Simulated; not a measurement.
Runs of the program on TiP. The structure is hexagonal, space group P6_3/mmc (No. 194). The conventional cell has a = 4.234 Å, b = 4.234 Å, c = 4.871 Å, α = 90.00°, β = 90.00°, γ = 120.00°. Ti (site symmetry -6m2) is surrounded by 5 P at 2.44 Å. Around P (site symmetry -6m2) lie 5 Ti at 2.44 Å. The cell comes from a database or a generator and needn't be the stable form of this composition.

```csv
level,U,hubbard projectors,double counting,gap on the mesh (eV),pressure (GPa),relaxed volume (Å³/atom)
r2SCAN+U,Ti d U = 5 eV,ortho-atomic (the default),fll (the default),none,0.0,20.11
r2SCAN+U,Ti d U = 1 eV,ortho-atomic (the default),fll (the default),none,0.0,18.93
r2SCAN+U,Ti d U = 2 eV,ortho-atomic (the default),fll (the default),none,0.0,(b)
r2SCAN+U,Ti d U = 4 eV,ortho-atomic (the default),fll (the default),none,0.0,19.55
r2SCAN+U,Ti d U = 6 eV,ortho-atomic (the default),fll (the default),none,0.0,(a)
r2SCAN+U,Ti d U = 3 eV,ortho-atomic (the default),fll (the default),none,0.0,19.30
r2SCAN,-,-,-,none,0.0,18.77
r2SCAN+U,Ti d U = 8 eV,ortho-atomic (the default),fll (the default),none,0.0,25.20
```

Alike in all rows: task relaxation of cell and atoms; potentials or basis built-in PAW; no spin polarisation; cell relaxed; k mesh 7 × 7 × 6; cutoff (eV) 500; smearing fermi-dirac 0.05 eV.

Q: Fill in the values left out.

A: (a) 21.01; (b) 19.10.

Caveats: the plane-wave basis is chosen anew once the cell has moved, so the energies of steps on either side of that aren't comparable; the PAW data sets come from PBE, with cores solved anew for the run's functional, which leaves a small shift of forces and pressure; U without spin polarisation on a metal has little footing (some runs); the U is typed as a test and isn't derived for this compound (some runs); the electronic state changed during the relaxation (some runs); the volume moved by over 15 % (some runs).

A gap of «none» marks a metal or a gap under the smearing width.

Wall times with 4 atoms in the input: r2SCAN cell relaxation, 19 s; r2SCAN+U cell relaxation (7 runs), 20 to 43 s each. They ran on 2 threads of Arm Neoverse V2. Launch command: `dft run input.yaml --threads 2 --pin off --max-ram 5632MiB --backend cpu --events-out ev --progress --plain --runs-dir out`. Each time covers all that its run computed. The hosts were shared, so the times are rough. The program was a development build.
